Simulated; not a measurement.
## PdAu3 under changes of volume

One of the cells (16.868 Å³/atom); the others are scaled copies at fixed shape and fractional positions:

```xyz
4
Lattice="4.0711 0.0000 0.0000 0.0000 4.0711 0.0000 0.0000 0.0000 4.0711" Properties=species:S:1:pos:R:3 pbc="T T T"
Au    2.0355    2.0355    0.0000
Au    2.0355    0.0000    2.0355
Au    0.0000    2.0355    2.0355
Pd    0.0000    0.0000    0.0000
```

The cell comes from a database or a generator and needn't be the stable form of this composition.

* Program: an electronic-structure code
* Functional: PBEsol
* Potentials or basis: all-electron LAPW, scalar-relativistic
* Cutoff: 249 eV (chosen from the basis error)
* Basis error allowed: 0.001 eV/atom
* k mesh: 7 × 7 × 7
* Occupations: fermi-dirac, width 0.05 eV
* Spin: no spin polarisation

```tsv
volume (Å³/atom)	energy over the lowest point (meV/atom)	pressure (GPa)
15.856	8.06	6.0
16.194	0.00	1.7
16.531	0.41	-2.0
16.868	8.21	-5.3
17.206	?	?
17.543	42.22	-10.6
17.880	66.85	-12.7
```

Q: What does the run at 17.206 Å³/atom give?

A: Energy over the lowest point 22.43 meV/atom; pressure -8.1 GPa.

Worked out: A Birch-Murnaghan fit of order 3 (a polynomial in V^(-2/3)) to the other rows has its minimum at 16.34 Å³/atom with B0 = V·E''(V) = 183 GPa and B' = 5.7. It gives 22.44 meV/atom at 17.206 Å³/atom, against the run's 22.43, and -dE/dV = -8.1 GPa, against -8.1.

Energies are extrapolated to zero smearing.

The runs don't all hold the same shells in valence.

Time and hardware: 7 timed runs behind this (PBEsol single point; inputs of 4 atoms) took 24 to 26 s of wall time each (median 26 s), on 2 threads of Arm Neoverse V2. Launch command: `dft run input.yaml --threads 2 --pin off --max-ram 8192MiB --backend cpu --events-out ev --progress --plain --runs-dir out`. The hosts were shared with other jobs. The program was a development build.
